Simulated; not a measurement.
ScAs:

```
As Sc
1.0
     0.00000    2.73200    2.73200
     2.73200    0.00000    2.73200
     2.73200    2.73200    0.00000
As Sc
1 1
Direct
  0.50000 0.50000 0.50000
  0.00000 0.00000 0.00000
```

| Property | Result |
| --- | --- |
| Program | unnamed code |
| Task | single point |
| Functional | PBE |
| Potentials or basis | all-electron LAPW, scalar-relativistic |
| Cutoff | 234 eV (chosen from the basis error) |
| Basis error allowed | 0.001 eV/atom |
| k mesh | 8 × 8 × 8 |
| Occupations | fermi-dirac, width 0.05 eV |
| Spin | no spin polarisation |

On this cell: pressure 1.0 GPa; largest force zero by symmetry; band gap on the k mesh none (metal or under the smearing width).

The same run follows on a disturbed copy (atoms moved at random, drawn with an rms of 0.05 Å):

```
As Sc
1.0
     0.00000    2.73200    2.73200
     2.73200    0.00000    2.73200
     2.73200    2.73200    0.00000
As Sc
1 1
Direct
  0.48742 0.50239 0.50138
  0.01640 0.99181 0.99242
```

Question: What changes?

Answer: The energy (extrapolated to zero smearing) moves by +12.2 meV/atom; pressure 1.3 GPa; largest force 0.531 eV/Å; band gap on the k mesh none (metal or under the smearing width).

Forces in eV/Å, atoms in the order of the input:
```
As  -0.310  0.317  0.291
Sc   0.310 -0.317 -0.291
```

Stress tensor (GPa, compression positive):
```
 1.30  0.15  0.14
 0.15  1.31 -0.15
 0.14 -0.15  1.26
```

Time and hardware: of two timed runs behind this (PBE single point; inputs of 2 atoms), the shorter took 5.1 s of wall time and the longer 72 s, on one thread of Arm Neoverse V2. Launch command: `dft run input.yaml --threads 1 --pin off --max-ram 2560MiB --backend cpu --events-out ev --progress --plain --runs-dir out`. The hosts were shared, and the program was a development build.
